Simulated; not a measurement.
A plane-wave DFT run (scalar-relativistic PAW potentials unless the input names others): input and command.

```yaml
crystal:
  lattice:
    - [-3.816551681, 0.0, 0.0]
    - [-1.9082758405, -3.3052307106, 0.0]
    - [0.0, 0.0, 15.8290392674]
  atoms:
    - { symbol: "N", position: [0.3333333333, 0.3333333333, 0.8545356408] }
    - { symbol: "N", position: [0.3333333333, 0.3333333333, 0.3861231548] }
    - { symbol: "N", position: [0.3333333333, 0.3333333333, 0.7849080601] }
    - { symbol: "N", position: [0.3333333333, 0.3333333333, 0.3164955741] }
    - { symbol: "N", position: [0.6666666667, 0.6666666667, 0.1519169119] }
    - { symbol: "N", position: [0.6666666667, 0.6666666667, 0.6203293978] }
    - { symbol: "N", position: [0.6666666667, 0.6666666667, 0.0822893311] }
    - { symbol: "N", position: [0.6666666667, 0.6666666667, 0.5507018171] }
basis:
  ecutwfc: "40 Ry/bohr"
kpoints:
  mp_grid: { grid: [7, 7, 2] }
hamiltonian:
  xc: pbe
  dispersion: d3bj
scf:
  occupations: { method: gaussian, width: 0.05 }
  max_iter: 75
output:
  forces: true
  eigenvalues: true
  stress: true
```

```bash
dft run input.yaml --threads 2 --pin off --max-ram 5120MiB --backend cpu --events-out ev --progress --plain --runs-dir out
```

What will the program do with this input?

The program refuses it, because of a cutoff in the wrong unit (basis.ecutwfc: 420 → "40 Ry/bohr"). With the sound run's settings it is accepted.

Abridged log:
```
Error: YAML parse error: error: line 16 column 12: unknown unit factor `Ry/bohr`
  --> <input>:16:12
   |
14 |     - { symbol: "N", position: [0.6666666667, 0.6666666667, 0.5507018171] }
15 | basis:
16 |   ecutwfc: "40 Ry/bohr"
   |            ^ unknown unit factor `Ry/bohr`
17 | kpoints:
18 |   mp_grid: { grid: [7, 7, 2] }
   |
```